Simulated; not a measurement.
Crystal: Te2W.

```
W Te
1.0
     3.49600    0.00000    0.00000
     0.00000    6.28200    0.00000
     0.00000    0.00000   14.07000
W Te
4 8
Direct
  0.00000 0.90050 0.50000
  0.50000 0.09950 0.00000
  0.50000 0.54140 0.51490
  0.00000 0.45860 0.01490
  0.50000 0.80020 0.36000
  0.00000 0.19980 0.86000
  0.00000 0.85170 0.11070
  0.50000 0.14830 0.61070
  0.50000 0.35590 0.15510
  0.00000 0.64410 0.65510
  0.00000 0.29410 0.40350
  0.50000 0.70590 0.90350
```

Base run:

```yaml
Program: an electronic-structure code
Functional: PBE
Potentials_or_basis: built-in PAW
Cutoff: "420 eV (not typed: the program's choice for these potentials)"
k_mesh: 8 × 5 × 2
Occupations: fermi-dirac, width 0.05 eV
Spin: no spin polarisation
Hubbard_terms: W d U = 6.2 eV
```

Its results: pressure 3.7 GPa; largest force 0.377 eV/Å.

Problem. The run is repeated on the same cell with these changes: functional from PBE to BPBE; hubbard terms from W d U = 6.2 eV to none; hubbard projectors from ortho-atomic (the default) to none. What comes out?

Solution. Pressure 2.5 GPa; largest force 0.200 eV/Å.

Several settings changed at once, so the effect can't be laid on one alone.

Caveats: this functional lacks dispersion, which binds the layers, so the pressure and a relaxed spacing across them are unreliable (some runs); U without spin polarisation on a metal has little footing (some runs); the U is typed as a test and isn't derived for this compound (some runs); the PAW data sets come from PBE, with cores solved anew for the run's functional, which leaves a small shift of forces and pressure (some runs).

Wall times with 12 atoms in the input: BPBE band structure, 4.4 min on 2 threads of Arm Neoverse V1; PBE+U band structure, 7.8 min on 2 threads of Arm Neoverse V2. Launch command: `dft run input.yaml --threads 2 --pin off --max-ram 5120MiB --backend cpu --events-out ev --progress --plain --runs-dir out`. Each time covers all that its run computed. The hosts were shared, and the program was a development build.
